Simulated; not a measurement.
# TeRh: checking dH/dP = V

Level of theory: DFT r2SCAN, scalar-relativistic, plane waves, PAW. Run with 500 eV cutoff, 12×12×8 k-mesh, Gaussian smearing of 0.10 eV, no spin polarisation.

Starting point, cell and atoms relaxed:

```
Te Rh
1.0
     4.02032    0.00000    0.00000
    -2.01016    3.48170    0.00000
     0.00000    0.00000    5.70919
Te Rh
2 2
Direct
  0.33333 0.66667 0.25000
  0.66667 0.33333 0.75000
  0.00000 0.00000 0.00000
  0.00000 0.00000 0.50000
```

Cell and atoms were relaxed at each target pressure within the start's symmetry (P6_3/mmc), at zero temperature; other phases can be more stable under pressure. H = E + PV with P the target; E is the free energy at the smearing used, whose derivative the pressure is, per atom and counted from zero pressure.

```csv
P (GPa),V (Å³/atom),E − E0 (meV),H − H0 (meV)
0,19.979,0.0,0.0
2,19.695,1.7,247.6
5,19.307,10.1,612.6
10,18.750,36.0,1206.2
20,17.859,118.0,2347.4
40,16.593,349.7,4492.3
```

**Question.** Thermodynamics gives dH/dP = V along a relaxed path. Integrate V over P by the trapezoid rule and compare with the computed enthalpies.

**Answer.** With 1 eV/Å³ = 160.22 GPa, each step adds the mean volume times ΔP / 160.22:
```csv
P (GPa),∫V dP (meV),H − H0 (meV),difference (meV)
2,247.6,247.6,0.0
5,612.8,612.6,0.1
10,1206.6,1206.2,0.4
20,2349.1,2347.4,1.7
40,4499.4,4492.3,7.1
```

V(P) curves upward, so the trapezoid rule runs high; integrating a smooth curve through the same points (P as a polynomial of degree 4 in ln V) puts that excess at about 6.8 meV at 40 GPa, against the 7.1 meV found.

**Question.** At 40 GPa, how much of the enthalpy change is stored energy and how much is the PV term?

**Answer.** E rises by 350 meV/atom and PV is 40 × 16.593 / 160.22 = 4143 meV/atom, so PV makes 92 % of ΔH. So between rival structures at high pressure a small difference in volume can outweigh the difference in energy: 1 % of this volume is worth 41.4 meV/atom at this pressure.

**Question.** What bulk modulus do the lowest pressures give?

**Answer.** From the pressures that the runs reached, -2.01 GPa (20.293 Å³) and 1.99 GPa (19.695 Å³), B = −ΔP/Δln V = 4.00 / 0.0299 = 134 GPa, a mean over that range.

Time and hardware: 7 of the runs behind this (inputs of 4 atoms) took 2.2 to 3.9 min of wall time each (median 2.9 min), on one thread of Arm Neoverse V1. For example: r2SCAN cell relaxation, 3.9 min. Launch command: `dft run input.yaml --threads 1 --pin off --max-ram 2560MiB --backend cpu --events-out ev --progress --plain --runs-dir out`. The hosts were shared, so the times are rough. The program was a development build.
